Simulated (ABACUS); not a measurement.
CsH:

```
Cs H
1.0
     0.00000    3.18800    3.18800
     3.18800    0.00000    3.18800
     3.18800    3.18800    0.00000
Cs H
1 1
Cartesian
  0.0000 0.0000 0.0000
  3.1880 3.1880 3.1880
```

| Quantity | Value |
| --- | --- |
| Program | ABACUS 3.10.1 |
| Task | single point |
| Functional | PBE |
| Potentials or basis | PseudoDojo NC SR 0.4.1 PBE standard |
| Cutoff | 1361 eV |
| Density cutoff | 5442 eV |
| Basis | DZP LCAO (the cutoffs set its grid) |
| k mesh | 7 × 7 × 7 |
| Occupations | fermi-dirac, width 0.05 eV |
| Spin | no spin polarisation |

On this cell: pressure 0.5 GPa; largest force zero by symmetry; band gap on the k mesh 2.52 eV, direct.

The same run follows on a disturbed copy (atoms moved at random, drawn with an rms of 0.05 Å):

```
Cs H
1.0
     0.00000    3.18800    3.18800
     3.18800    0.00000    3.18800
     3.18800    3.18800    0.00000
Cs H
1 1
Direct
  0.00209 0.00962 0.00221
  0.50240 0.49244 0.50701
```

Problem. What does the disturbed cell give?

Solution. The energy moves by +0.7 meV/atom; pressure 0.5 GPa; largest force 0.039 eV/Å; band gap on the k mesh 2.52 eV, direct.

Forces in eV/Å, atoms in the order of the input:
```
Cs  -0.022  0.009 -0.031
H    0.022 -0.009  0.031
```

Caveats: the atomic orbitals were generated for these runs and aren't a published set; spin-orbit coupling is left out, which moves the levels of the heavy elements; an odd mesh through Γ misses points on the zone boundary, where band edges often lie; the basis of atomic orbitals isn't converged, which shifts pressures, moduli and gaps.

Cost: of two timed runs behind this (PBE single point; inputs of 2 atoms), the shorter took 7.9 s of wall time and the longer 9.7 s, on 4 MPI ranks of Intel Xeon at 2.6 GHz (Ice Lake). Launch command: `OMP_NUM_THREADS=1 mpirun -np 4 abacus > log`. The hosts were shared with other jobs.
